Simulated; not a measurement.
# MnRh (Pm-3m): further runs

The runs below take MnRh through relaxation of cell and atoms, with PBEsol.

Program: an electronic-structure code. These are calculated values, not measurements. Logs are shortened: lines on timing, memory, paths and dates and some standing lists are left out, and cuts for length are marked.

### Step 1. The structure

The structure is cubic, space group Pm-3m (No. 221). The conventional cell has a = 3.044 Å, b = 3.044 Å, c = 3.044 Å, α = 90.00°, β = 90.00°, γ = 90.00°. Rh (site symmetry m-3m) is surrounded by 8 Mn at 2.64 Å. Around Mn (site symmetry m-3m) lie 8 Rh at 2.64 Å.

### Step 2. Relaxation of cell and atoms, PBEsol, collinear spin, ferromagnetic start

input.yaml reads:

```yaml
crystal:
  lattice:
    - [3.044, 0.0, 0.0]
    - [0.0, 3.044, 0.0]
    - [0.0, 0.0, 3.044]
  atoms:
    - { symbol: Rh, position: [0.5, 0.5, 0.5], spin: 0.6 }
    - { symbol: Mn, position: [0.0, 0.0, 0.0], spin: 4.0 }
kpoints:
  mp_grid: { grid: [9, 9, 9] }
scf:
  occupations: { method: fermi_dirac, width: 0.05 }
hamiltonian:
  xc: pbesol
  pseudopotentials: { kind: all_electron, lapw: { basis_error: 0.001 } }
magnetization:
  spin_polarized: true
output:
  forces: true
  stress: true
relax:
  f_tol: 0.01
  max_steps: 60
  cell: {}
```

Potentials or basis: all-electron LAPW, scalar-relativistic.

On the command line:

```console
$ dft run input.yaml --threads 2 --pin off --max-ram 6144MiB --backend cpu --events-out ev --progress --plain --runs-dir out
```

The program printed:

```text
Warning: RAYON_NUM_THREADS=2 ignored (pool sized by the plan → 2); use --threads N
The last accepted step is kept in <dir> (removed where the run ends without a failure and the disk answers)
LAPW: plane waves up to 8.821 Å⁻¹, error target 1.0e-3 eV per atom; small_component_spin mean_spin; Mn in spheres of 1.254 Å, 15 of its electrons in bands, Dirac shells []; Rh in spheres of 1.303 Å, 27 of its electrons in bands, Dirac shells [] (how accurate: hamiltonian.pseudopotentials.lapw.basis_error, Limitations)
Engine: dft, aarch64-unknown-linux-gnu
Pseudopotentials: kind: all_electron
Pseudopotential: Rh, LAPW, valence charge 27, lapw/all_electron/scalar/gaussian/Rh, Koelling and Harmon's equation, gaussian nucleus
Pseudopotential: Mn, LAPW, valence charge 15, lapw/all_electron/scalar/gaussian/Mn, Koelling and Harmon's equation, gaussian nucleus
Functional definition: PBEsol
  exchange = pbesol_x
  correlation = pbesol_c
Crystal: 2 atoms, lattice volume = 28.206 Å³
Basis set: ecut = 296.47616492662263 eV, 341 PW (Γ), exchange–correlation at level 2
Bands: 28, of which v1, the nominal top of the filled ones, is band 21 counted from 1 (20 counted from 0)
Symmetry: 48 space group operations
Space group: Pm-3m (ITA 221), of the structure as read, at distance tolerance 3.0e-5 Å
Magnetic group: BNS 221.92 (UNI 1594), of the structure as read, at distance tolerance 3.0e-5 Å
k-points: 35 of 729
Non-local potential: Rh, projectors of the file, none
Non-local potential: Mn, projectors of the file, none
Initial density: superposition of atomic densities (chi_scale 0.1, normalization cell)
Starting moments: Σ|m| = 4.6 μB on 2 of 2 sites
Initial wavefunctions: plane waves of lowest kinetic energy (no species holds an atomic orbital)
Functional: x = pbesol(κ = 0.804, μ = 0.12345679012345678), c = pbesol(β = 0.046)
iter 1 solved again at ethr=6.59e-4 eV; its pass at ethr=1.00e-1 eV (dr2=2.77e-1 eV) is discarded
SCF iter   1: F=—  HF=-161620.804666 eV  |F-HF|=—  |Δ(HF+E_count)|=         —  Δρ=1.96e-2 (↑1.72e-2 ↓1.96e-2)  dr2=2.77e-1  dr2_m=2.41e-2  M=4.096 μB ∫|m|=4.108 μB  β_m=0.30  ethr=6.59e-4  ⟨swp⟩=2.6  Hψ=13073  notcnv=0
Mixer restart at iter 1: flushing history
preconditioner: auto → none  [metal: Δε(μ)=0.022 eV  Ē_g=9.011 eV  σ=0.050 eV  W_gap=0.11  n_scr=6 (ndim 8)  ℏωp=28.0 eV  f_vac=0.000  D(μ)=2.24/eV (n_scr^D=26)  sad-step TF]
SCF iter   2: F=—  HF=-161621.116084 eV  |F-HF|=—  |Δ(HF+E_count)|=         —  Δρ=1.09e-2 (↑9.80e-3 ↓1.09e-2)  dr2=5.23e-2  dr2_m=1.19e-2  M=4.094 μB ∫|m|=4.112 μB  β_m=0.30  ethr=6.59e-4  ⟨swp⟩=2.1  Hψ=5953  notcnv=0
Mixer restart at iter 2: flushing history
SCF iter   3: F=—  HF=-161621.231915 eV  |F-HF|=—  |Δ(HF+E_count)|=   1.16e-1  Δρ=7.14e-3 (↑5.93e-3 ↓7.14e-3)  dr2=1.57e-2  dr2_m=5.84e-3  M=4.095 μB ∫|m|=4.119 μB  β_m=0.46  ethr=1.25e-4  ⟨swp⟩=2.1  Hψ=5792  notcnv=0
SCF iter   4: F=—  HF=-161621.315754 eV  |F-HF|=—  |Δ(HF+E_count)|=         —  Δρ=3.72e-3 (↑1.97e-3 ↓3.72e-3)  dr2=5.42e-3  dr2_m=1.07e-3  M=4.089 μB ∫|m|=4.124 μB  β_m=0.51  ethr=3.73e-5  ⟨swp⟩=2.4  Hψ=5702  notcnv=0
the basis was enlarged: its passes take 1.7 MiB over the memory plan, 2 of 2 planned eigensolver slots
iter 5 solved again at ethr=8.66e-7 eV; its pass at ethr=1.29e-5 eV (dr2=3.64e-4 eV) is discarded
SCF iter   5: F=—  HF=-161621.336727 eV  |F-HF|=—  |Δ(HF+E_count)|=   2.10e-2  Δρ=1.32e-3 (↑1.32e-3 ↓8.64e-4)  dr2=3.64e-4  dr2_m=2.54e-4  M=4.081 μB ∫|m|=4.123 μB  β_m=0.55  ethr=8.66e-7  ⟨swp⟩=2.0  Hψ=9563  notcnv=0
SCF iter   6: F=—  HF=-161621.337273 eV  |F-HF|=—  |Δ(HF+E_count)|=   5.46e-4  Δρ=8.46e-4 (↑4.06e-4 ↓8.46e-4)  dr2=2.97e-4  dr2_m=7.26e-5  M=4.080 μB ∫|m|=4.126 μB  β_m=0.64  ethr=8.66e-7  ⟨swp⟩=2.5  Hψ=5749  notcnv=0
SCF iter   7: F=—  HF=-161621.337193 eV  |F-HF|=—  |Δ(HF+E_count)|=   7.92e-5  Δρ=2.22e-4 (↑1.81e-4 ↓2.22e-4)  dr2=9.93e-6  dr2_m=8.85e-6  M=4.079 μB ∫|m|=4.126 μB  β_m=0.64  ethr=7.08e-7  ⟨swp⟩=2.0  Hψ=5484  notcnv=0
SCF iter   8: F=—  HF=-161621.337180 eV  |F-HF|=—  |Δ(HF+E_count)|=   1.32e-5  Δρ=6.07e-5 (↑6.07e-5 ↓3.63e-5)  dr2=2.60e-7  dr2_m=5.67e-7  M=4.078 μB ∫|m|=4.126 μB  β_m=0.82  ethr=2.36e-8  ⟨swp⟩=2.0  Hψ=5484  notcnv=0
SCF iter   9: F=—  HF=-161621.337181 eV  |F-HF|=—  |Δ(HF+E_count)|=   4.23e-7  Δρ=1.39e-5 (↑1.39e-5 ↓5.75e-6)  dr2=2.18e-8  dr2_m=2.15e-8  M=4.079 μB ∫|m|=4.126 μB  β_m=0.91  ethr=6.20e-10  ⟨swp⟩=2.5  Hψ=5688  notcnv=0
SCF iter  10: F=—  HF=-161621.337181 eV  |F-HF|=—  |Δ(HF+E_count)|=   4.46e-8  Δρ=7.34e-7 (↑7.34e-7 ↓3.98e-7)  dr2=9.62e-11  dr2_m=7.09e-11  M=4.078 μB ∫|m|=4.126 μB  β_m=0.96  ethr=5.19e-11  ⟨swp⟩=2.5  Hψ=5692  notcnv=0
SCF iter  11: F=-161621.337181 eV  HF=-161621.337181 eV  |F-HF|=1.75e-10  |Δ(HF+E_count)|=  3.78e-10  Δρ=2.97e-7 (↑1.80e-7 ↓2.97e-7)  dr2=8.28e-11  dr2_m=5.07e-12  M=4.078 μB ∫|m|=4.126 μB  ethr=4.98e-12 (applied; sched 1.00e-12)  ⟨swp⟩=2.0  Hψ=5484  notcnv=0
SCF 1 converged in 11 iterations: F = -161621.337181 eV  dr2 = 8.28e-11
relax step   1: F+E_penalty+E_count = -161621.33718058 eV  Δ(F+E_penalty+E_count) = +0.000e0 eV  max|allowed force component| = 2.432e-30 eV/Å  Δτ_max = 0.0000 Å  P = -10.195 GPa  Ω = 28.206 Å³  (11 SCF iters, accepted)
Crystal: 2 atoms, lattice volume = 26.124 Å³
[... 10 lines left out ...]
iter 5 solved again at ethr=2.41e-9 eV; its pass at ethr=3.13e-8 eV (dr2=1.01e-6 eV) is discarded
SCF iter   5: F=—  HF=-161621.381514 eV  |F-HF|=—  |Δ(HF+E_count)|=   1.75e-4  Δρ=8.02e-5 (↑5.25e-5 ↓8.02e-5)  dr2=1.01e-6  dr2_m=7.12e-7  M=4.008 μB ∫|m|=4.045 μB  β_m=0.69  ethr=2.41e-9  ⟨swp⟩=2.0  Hψ=9928  notcnv=0
SCF iter   6: F=—  HF=-161621.381537 eV  |F-HF|=—  |Δ(HF+E_count)|=   2.36e-5  Δρ=5.12e-5 (↑4.81e-5 ↓5.12e-5)  dr2=3.21e-6  dr2_m=1.29e-7  M=4.008 μB ∫|m|=4.046 μB  β_m=0.82  ethr=2.41e-9  ⟨swp⟩=3.0  Hψ=6023  notcnv=0
SCF iter   7: F=—  HF=-161621.381546 eV  |F-HF|=—  |Δ(HF+E_count)|=   8.24e-6  Δρ=1.02e-5 (↑1.02e-5 ↓5.88e-6)  dr2=8.36e-8  dr2_m=2.09e-9  M=4.008 μB ∫|m|=4.046 μB  β_m=0.85  ethr=2.41e-9  ⟨swp⟩=3.0  Hψ=5898  notcnv=0
SCF iter   8: F=—  HF=-161621.381546 eV  |F-HF|=—  |Δ(HF+E_count)|=   1.28e-8  Δρ=1.19e-6 (↑1.19e-6 ↓2.64e-7)  dr2=1.68e-10  dr2_m=1.16e-10  M=4.008 μB ∫|m|=4.046 μB  β_m=0.85  ethr=1.99e-10  ⟨swp⟩=2.0  Hψ=5484  notcnv=0
SCF iter   9: F=-161621.381546 eV  HF=-161621.381546 eV  |F-HF|=5.03e-9  |Δ(HF+E_count)|=   1.16e-9  Δρ=1.40e-6 (↑8.21e-7 ↓1.40e-6)  dr2=2.14e-9  dr2_m=2.68e-11  M=4.008 μB ∫|m|=4.046 μB  ethr=4.95e-12 (applied; sched 1.00e-12)  ⟨swp⟩=2.0  Hψ=5488  notcnv=0
SCF 2 converged in 9 iterations: F = -161621.381546 eV  dr2 = 2.14e-9
relax step   2: F+E_penalty+E_count = -161621.38154553 eV  Δ(F+E_penalty+E_count) = -4.436e-2 eV  max|allowed force component| = 1.972e-30 eV/Å  Δτ_max = 0.0000 Å  P = +4.487 GPa  Ω = 26.124 Å³  (9 SCF iters, accepted)
Crystal: 2 atoms, lattice volume = 26.727 Å³
Basis set: ecut = 307.3114385625902 eV, 341 PW (Γ), exchange–correlation at level 2
iter 1 solved again at ethr=1.94e-8 eV; its pass at ethr=1.00e-1 eV (dr2=8.16e-6 eV) is discarded
[... 12 lines left out ...]
Crystal: 2 atoms, lattice volume = 26.668 Å³
Basis set: ecut = 307.7630887808505 eV, 341 PW (Γ), exchange–correlation at level 2
iter 1 solved again at ethr=6.12e-9 eV; its pass at ethr=1.00e-1 eV (dr2=2.57e-6 eV) is discarded
SCF iter   1: F=—  HF=-161621.389048 eV  |F-HF|=—  |Δ(HF+E_count)|=         —  Δρ=1.16e-4 (↑1.16e-4 ↓5.50e-5)  dr2=2.63e-6  dr2_m=1.53e-6  M=4.032 μB ∫|m|=4.072 μB  β_m=0.65  ethr=6.12e-9  ⟨swp⟩=4.9  Hψ=10837  notcnv=0
preconditioner: auto → none  [metal: Δε(μ)=0.022 eV  Ē_g=9.290 eV  σ=0.050 eV  W_gap=0.11  n_scr=0 (ndim 8)  ℏωp=28.8 eV  f_vac=0.000  D(μ)=1.81/eV (n_scr^D=18)]
SCF iter   2: F=—  HF=-161621.389042 eV  |F-HF|=—  |Δ(HF+E_count)|=   5.90e-6  Δρ=7.05e-5 (↑2.31e-5 ↓7.05e-5)  dr2=2.93e-6  dr2_m=2.48e-7  M=4.032 μB ∫|m|=4.072 μB  β_m=0.44  ethr=6.12e-9  ⟨swp⟩=3.0  Hψ=6023  notcnv=0
SCF iter   3: F=—  HF=-161621.389055 eV  |F-HF|=—  |Δ(HF+E_count)|=   1.31e-5  Δρ=5.14e-5 (↑2.82e-5 ↓5.14e-5)  dr2=4.44e-7  dr2_m=3.52e-7  M=4.032 μB ∫|m|=4.072 μB  β_m=0.46  ethr=6.12e-9  ⟨swp⟩=3.0  Hψ=6007  notcnv=0
SCF iter   4: F=—  HF=-161621.389069 eV  |F-HF|=—  |Δ(HF+E_count)|=   1.37e-5  Δρ=2.61e-5 (↑8.56e-6 ↓2.61e-5)  dr2=2.06e-7  dr2_m=6.35e-8  M=4.031 μB ∫|m|=4.071 μB  β_m=0.67  ethr=1.06e-9  ⟨swp⟩=3.0  Hψ=6058  notcnv=0
iter 5 solved again at ethr=3.82e-11 eV; its pass at ethr=4.91e-10 eV (dr2=1.60e-8 eV) is discarded
SCF iter   5: F=—  HF=-161621.389073 eV  |F-HF|=—  |Δ(HF+E_count)|=   4.35e-6  Δρ=7.94e-6 (↑6.52e-6 ↓7.94e-6)  dr2=1.60e-8  dr2_m=8.01e-9  M=4.031 μB ∫|m|=4.071 μB  β_m=0.64  ethr=3.82e-11  ⟨swp⟩=2.0  Hψ=9936  notcnv=0
SCF iter   6: F=—  HF=-161621.389073 eV  |F-HF|=—  |Δ(HF+E_count)|=   9.46e-9  Δρ=1.18e-6 (↑8.25e-7 ↓1.18e-6)  dr2=1.16e-9  dr2_m=7.52e-11  M=4.031 μB ∫|m|=4.071 μB  β_m=0.74  ethr=3.82e-11  ⟨swp⟩=3.0  Hψ=6058  notcnv=0
SCF iter   7: F=-161621.389073 eV  HF=-161621.389073 eV  |F-HF|=3.31e-8  |Δ(HF+E_count)|=   4.43e-8  Δρ=3.56e-6 (↑2.56e-6 ↓3.56e-6)  dr2=1.41e-8  dr2_m=2.37e-10  M=4.031 μB ∫|m|=4.071 μB  ethr=5.64e-12 (applied; sched 2.77e-12)  ⟨swp⟩=3.0  Hψ=6054  notcnv=0
SCF 4 converged in 7 iterations: F = -161621.389073 eV  dr2 = 1.41e-8
relax step   4: F+E_penalty+E_count = -161621.38907319 eV  Δ(F+E_penalty+E_count) = -8.333e-5 eV  max|allowed force component| = 8.546e-31 eV/Å  Δτ_max = 0.0000 Å  P = +0.005 GPa  Ω = 26.668 Å³  (7 SCF iters, accepted)
iter 1 solved again at ethr=6.27e-12 eV; its pass at ethr=1.00e-1 eV (dr2=2.63e-9 eV) is discarded
SCF iter   1: F=—  HF=-161621.389074 eV  |F-HF|=—  |Δ(HF+E_count)|=         —  Δρ=6.04e-7 (↑6.04e-7 ↓4.37e-7)  dr2=2.61e-10  dr2_m=1.37e-11  M=4.031 μB ∫|m|=4.071 μB  β_m=0.65  ethr=7.17e-12 (applied; sched 6.27e-12)  ⟨swp⟩=5.6  Hψ=11929  notcnv=0  reapply=19
preconditioner: auto → none  [metal: Δε(μ)=0.023 eV  Ē_g=9.288 eV  σ=0.050 eV  W_gap=0.12  n_scr=0 (ndim 8)  ℏωp=28.8 eV  f_vac=0.000  D(μ)=1.79/eV (n_scr^D=18)]
SCF iter   2: F=—  HF=-161621.389074 eV  |F-HF|=—  |Δ(HF+E_count)|=   5.59e-9  Δρ=2.95e-7 (↑2.95e-7 ↓2.19e-7)  dr2=3.98e-11  dr2_m=7.40e-12  M=4.031 μB ∫|m|=4.071 μB  β_m=0.60  ethr=5.15e-12 (applied; sched 1.00e-12)  ⟨swp⟩=2.9  Hψ=5618  notcnv=0
SCF iter   3: F=-161621.389074 eV  HF=-161621.389074 eV  |F-HF|=4.19e-9  |Δ(HF+E_count)|=   2.79e-9  Δρ=1.31e-6 (↑8.99e-7 ↓1.31e-6)  dr2=1.78e-9  dr2_m=3.79e-11  M=4.031 μB ∫|m|=4.071 μB  ethr=4.96e-12 (applied; sched 1.00e-12)  ⟨swp⟩=2.0  Hψ=5484  notcnv=0
SCF 5 converged in 3 iterations: F = -161621.389074 eV  dr2 = 1.78e-9
relax step   5: F+E_penalty+E_count = -161621.38907363 eV  Δ(F+E_penalty+E_count) = -4.417e-7 eV  max|allowed force component| = 4.602e-31 eV/Å  Δτ_max = 0.0000 Å  P = +0.004 GPa  Ω = 26.668 Å³  stress off target by 4.39e-3 GPa  SCF on the basis re-selected at this cell (its energy is not comparable with the rows above)  (3 SCF iters)
basis re-selected at this cell: Δ(F+E_penalty+E_count) = -4.417e-7 eV, ΔP = -0.000 GPa vs the last step (what re-selecting the basis moved, after the strain that the cell walked since its last selection, with what the two solves' SCF thresholds leave and, on support functions, any second-order correction that the steps lacked; it is no measure of the basis error at this ecutwfc). This SCF's stress stands 4.39e-3 GPa from its target on what of the cell is left free (relax.cell.stress_tol is 5.00e-2 GPa) and its largest allowed force component is 4.60e-31 eV/Å (relax.f_tol is 1.00e-2 eV/Å): within both
SCF converged after 3 iterations
Magnetization: 4.0311 μB (23.0156 up, 18.9844 down)
Absolute magnetization: 4.0711 μB (∫|ρ↑−ρ↓|)
Spin contamination: 0.0967 ħ² per cell (⟨S²⟩ above its minimum at these occupations)
Per-site moments (μB) at R_I (Å): [(0.5661285191065488, 1.2787586471516157), (3.3963737406342815, 1.231009676566858)]
Free energy (F): -161621.389074 eV
Harris-Foulkes:  -161621.389074 eV  (|F-HF|=4.19e-9)
Internal energy: -161621.374447 eV  (E = F + TS)
E sigma→0 (E₀):  -161621.381760 eV
Entropy (-TS):   -0.014627 eV (-7.313 meV/atom)
Fermi energy:    20.824421 eV
--- Per-component energies (eV) ---
  E_band       = -3015.373703
  E_kinetic    = 167436.728595
  E_xc         = -5109.912252
  E_electrostatic = -323948.190789  (all electrons and nuclei)
  E_smearing   = -0.014627  (= −TS)
  E_closure    = 0.000000  (closes the sum)
  E_atoms      = -161602.989074  (free atoms, spherical and without spin; not in F)
  Σ components = -161621.389074   (vs F -161621.389074, Δ=0.00e0)
  Basis errors (estimates in eV, not in F): energy 3.1e-4 per atom: plane waves 2.5e-4 (1.4e-4 summed), levels above the bands 2.6e-91, relativity 3.3e-8, radial functions 5.2e-5, core shells 1.4e-6; eigenvalues (radial functions only) 8.0e-7; not estimated: angular momenta, meshes, grids; target (lapw.basis_error) 1.0e-3; muffin-tin radii Mn 1.231 Å, Rh 1.279 Å
--- Forces (eV/Å), atoms counted from 1 ---
  atom   1  Rh     0.00000000    -0.00000000    -0.00000000
  atom   2  Mn     0.00000000     0.00000000    -0.00000000
  max |Σ_I F_I| component: 1.71e-30 eV/Å
--- Stress (GPa, compression-positive) ---
        0.004395       0.000000       0.000000
        0.000000       0.004395       0.000000
        0.000000       0.000000       0.004395
  P = ⅓ Tr σ = 0.0044 GPa (0.044 kbar)
--- Relaxed structure (4 steps of the walk, 4 accepted, 1 SCFs on fresh bases) ---
  F+E_penalty+E_count = -161621.38907363 eV   max|allowed force component| = 4.602e-31 eV/Å   (the final SCF, on the basis selected at the relaxed cell)
  cell:  # Å, volume = 26.6682 Å³
    - [2.9876606987514833, -3.932106969790606e-34, -5.617295671129437e-35]
    - [-1.3642003772742917e-34, 2.9876606987514833, 0.0]
    - [-5.617295671129437e-35, 0.0, 2.9876606987514833]
  atoms:
    - { symbol: Rh, position: [0.5, 0.5, 0.5] }
    - { symbol: Mn, position: [3.374384484252701e-34, -5.437240624040129e-36, -5.272475756644976e-36] }
```

Run time: 45 s. Hardware: 2 threads of Arm Neoverse V2, shared host; peak memory 0.47 GiB.

Results:

| Item | Value |
| --- | --- |
| Free energy | -161621.3891 eV |
| Relaxed volume | 13.33 Å³/atom |
| Relaxed cell | a = 2.988 Å, b = 2.988 Å, c = 2.988 Å, α = 90.00°, β = 90.00°, γ = 90.00° |
| Space group after relaxing (to 0.05 Å) | Pm-3m (No. 221) |
| Energy gained by relaxing | 25.9 meV/atom |
| Ionic steps | 5 |
| Pressure after relaxing | 0.0 GPa |
| Net moment | 4.03 μB per cell |
| Absolute moment | 4.07 μB per cell |
| Site moments | Rh +0.57; Mn +3.40 μB |

Step by step:
```csv
step,energy change (eV),largest force (eV/Å),volume (Å³)
1,0.0000,0.0000,28.21
2,-0.0444,0.0000,26.12
3,-0.0518,0.0000,26.73
4,-0.0519,0.0000,26.67
5,-0.0519,0.0000,26.67
```

Final structure:
```yaml
crystal:
  lattice:
    - [2.98766, 0.00000, 0.00000]
    - [0.00000, 2.98766, 0.00000]
    - [0.00000, 0.00000, 2.98766]
  atoms:
    - { symbol: Rh, position: [0.50000, 0.50000, 0.50000] }
    - { symbol: Mn, position: [0.00000, 0.00000, 0.00000] }
```

### Step 3. Relaxation of cell and atoms, PBEsol, collinear spin, ferromagnetic start, target pressure 5 GPa, at which the enthalpy is minimised

Edit input.yaml of step 2 so:

```diff
@@ -23,2 +23,2 @@
   max_steps: 60
-  cell: {}
+  cell: { p_target: 5 }
```

Potentials or basis: all-electron LAPW, scalar-relativistic.

On the command line:

```console
$ dft run input.yaml --threads 2 --pin off --max-ram 6144MiB --backend cpu --events-out ev --progress --plain --runs-dir out
```

It took 46 s on 2 threads of Arm Neoverse V2, shared host; peak memory 0.46 GiB.

The run converged. Its results:

```
Free energy                                            : -161621.3798 eV
Relaxed volume                                         : 13.03 Å³/atom
Relaxed cell                                           : a = 2.965 Å, b = 2.965 Å, c = 2.965 Å, α = 90.00°, β = 90.00°, γ = 90.00°
Space group after relaxing (to 0.05 Å)                 : Pm-3m (No. 221)
Energy change on relaxing (the enthalpy is what falls) : -21.3 meV/atom
Ionic steps                                            : 5
Pressure after relaxing                                : 5.0 GPa
Net moment                                             : 4.00 μB per cell
Absolute moment                                        : 4.04 μB per cell
Site moments                                           : Rh +0.58; Mn +3.35 μB
```

Step by step:
```
step  energy change (eV)  largest force (eV/Å)  volume (Å³)
   1              0.0000                0.0000        28.21
   2              0.0105                0.0000        25.14
   3             -0.0460                0.0000        26.19
   4             -0.0426                0.0000        26.07
   5             -0.0427                0.0000        26.07
```

Final structure:
```yaml
crystal:
  lattice:
    - [2.96501, 0.00000, 0.00000]
    - [0.00000, 2.96501, 0.00000]
    - [0.00000, 0.00000, 2.96501]
  atoms:
    - { symbol: Rh, position: [0.50000, 0.50000, 0.50000] }
    - { symbol: Mn, position: [0.00000, 0.00000, 0.00000] }
```

### Step 4. Relaxation of cell and atoms, PBEsol, collinear spin, ferromagnetic start, target pressure 10 GPa, at which the enthalpy is minimised

Edit input.yaml of step 3 so:

```diff
@@ -23,2 +23,2 @@
   max_steps: 60
-  cell: { p_target: 5 }
+  cell: { p_target: 10 }
```

On the command line:

```console
$ dft run input.yaml --threads 2 --pin off --max-ram 6144MiB --backend cpu --events-out ev --progress --plain --runs-dir out
```

It took 52 s on 2 threads of Arm Neoverse V2, shared host; peak memory 0.46 GiB.

Results (log left out):

```yaml
Free_energy: -161621.3541 eV
Relaxed_volume: 12.76 Å³/atom
Relaxed_cell: a = 2.944 Å, b = 2.944 Å, c = 2.944 Å, α = 90.00°, β = 90.00°, γ = 90.00°
Space_group_after_relaxing_to_0.05_Å: Pm-3m (No. 221)
Energy_change_on_relaxing_the_enthalpy_is_what_falls: -8.5 meV/atom
Ionic_steps: 6
Pressure_after_relaxing: 10.0 GPa
Net_moment: 3.97 μB per cell
Absolute_moment: 4.00 μB per cell
Site_moments: Rh +0.60; Mn +3.30 μB
```

The path:
```csv
step,energy change (eV),largest force (eV/Å),volume (Å³)
1,0.0000,0.0000,28.21
2,0.1260,0.0000,24.18
3,-0.0305,0.0000,25.76
4,-0.0175,0.0000,25.52
5,-0.0169,0.0000,25.51
6,-0.0169,0.0000,25.51
```

Final structure:
```yaml
crystal:
  lattice:
    - [2.94384, 0.00000, 0.00000]
    - [0.00000, 2.94384, 0.00000]
    - [0.00000, 0.00000, 2.94384]
  atoms:
    - { symbol: Rh, position: [0.50000, 0.50000, 0.50000] }
    - { symbol: Mn, position: [0.00000, 0.00000, 0.00000] }
```

[end of part 1 of 2]
